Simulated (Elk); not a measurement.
**Core levels of Al**

```
CELL_PARAMETERS angstrom
0.00000 2.01946 2.01946
2.01946 0.00000 2.01946
2.01946 2.01946 0.00000
ATOMIC_POSITIONS crystal
Al 0.00000 0.00000 0.00000
```

The conventional cell has a = 4.039 Å, b = 4.039 Å, c = 4.039 Å, α = 90.00°, β = 90.00°, γ = 90.00°. Around Al (atom 1) lie 12 Al at 2.86 Å.

The cell is the one relaxed in the Materials Project (mp-134), not relaxed further here; entries there can be hypothetical.

Method: DFT, PBE, all-electron APW+lo, Dirac cores, scalar-relativistic bands (Elk 11.2.3 with local patches).

Sampling and basis: a Γ-centred 14×14×14 k mesh, Fermi–Dirac smearing of 0.0816 eV, R·Kmax = 8 on the mean sphere radius, lmax = 10, no spin polarisation; Elk's stock basis has no local orbital for empty d or f shells, so empty levels can lie too high; no run of a second program bears this one out, and levels, gaps and moments can depend on Elk's basis and start.

Levels are Kohn–Sham eigenvalues in eV below the Fermi level. Cores are solved by the Dirac equation on point nuclei, without Breit or QED terms; the bands are scalar-relativistic. These are initial-state values: measured binding energies are usually larger (except deep s levels of the heaviest atoms), while splittings and shifts carry over better.

Al (sphere radius 2.20 bohr, 11.21 e inside): 1s 1506.24, 2s 103.43

Shifts from these values (positive: deeper below the Fermi level) under changes of the run:

| change | Al 1s (eV) | Al 2s (eV) |
| --- | --- | --- |
| functional revPBE | +0.44 | +0.17 |
| volume scaled by 1.05 | +0.10 | +0.07 |
| volume scaled by 0.95 | -0.11 | -0.07 |

Timing: 4 timed runs behind this took 11 to 16 s of wall time each, on one thread (processor not recorded).
